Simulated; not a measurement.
# Structures of Al$_{2}$O$_{3}$: which is lowest?

Plane-wave DFT with scalar-relativistic PAW potentials, cutoff 420 eV, Γ-centred meshes chosen by cell and gap, Gaussian smearing with energies taken to zero width. Every cell was relaxed (cell and atoms) in a run of its own, within the symmetry of its start. Functional: LDA.

Relaxed structures (starts from databases or built by putting these elements on another compound's sites):
A. R-3, 10 atoms in the computed cell, a = 4.771 Å, c = 13.293 Å; sites (symmetry × multiplicity) Al -3. × 3 + -3. × 3 + 3. × 6, O 1 × 18; start: database
B. Cmc2_1, 10 atoms in the computed cell, a = 9.634 Å, b = 5.468 Å, c = 4.889 Å; sites (symmetry × multiplicity) Al 1 × 8, O 1 × 8 + m.. × 4; start: database
C. R-3c, 10 atoms in the computed cell, a = 4.729 Å, c = 12.892 Å; sites (symmetry × multiplicity) Al 3. × 12, O .2 × 18; start: database
D. R3m, 5 atoms in the computed cell, a = 2.988 Å, c = 17.154 Å; sites (symmetry × multiplicity) Al 3m × 3 + 3m × 3, O 3m × 3 + 3m × 3 + 3m × 3; start: database
E. Cmcm, 10 atoms in the computed cell, a = 2.640 Å, b = 8.789 Å, c = 6.850 Å; sites (symmetry × multiplicity) Al 2/m.. × 4 + m2m × 4, O m.. × 8 + m2m × 4; start: database
F. P-6m2, 5 atoms in the computed cell, a = 2.838 Å, c = 9.340 Å; sites (symmetry × multiplicity) Al 3m. × 2, O -6m2 × 1 + 3m. × 2; start: database

Question: Rank them by energy. Could pressure change the order?

Answer:
```tsv
structure	group	E − E(lowest) (meV/atom)	V (Å³/atom)	gap on mesh (eV)
C	R-3c	0.0	8.32	6.43
A	R-3	82	8.74	6.18
D	R3m	116	8.84	4.36
B	Cmc2_1	176	12.88	4.28
E	Cmcm	267	7.95	4.87
F	P-6m2	273	13.03	5.18
```

C is lowest, 82 meV/atom under A. E is denser by 0.38 Å³/atom, so pressure favours it: ΔE/ΔV, with ΔE in eV and 1 eV/Å³ = 160.2 GPa, gives about 114 GPa for equal enthalpy if both cells were rigid; at such pressures compression changes ΔV much, so this is a scale only. Other structures may lie lower than all of these, and vibrations aren't counted.

Timing: 6 timed runs behind this (LDA cell relaxation; inputs of 5 to 10 atoms) took 24 s to 3.4 min of wall time each (median 56 s), on 1 to 2 threads of Intel Xeon Platinum 8259CL (Skylake/Cascade Lake) or Intel Xeon at 2.5 GHz (Skylake/Cascade Lake). Launch command of the longest: `dft run input.yaml --threads 2 --pin off --max-ram 5120MiB --backend cpu --events-out ev --progress --plain --runs-dir out`. The hosts were shared, so the times are rough. The program was a development build.
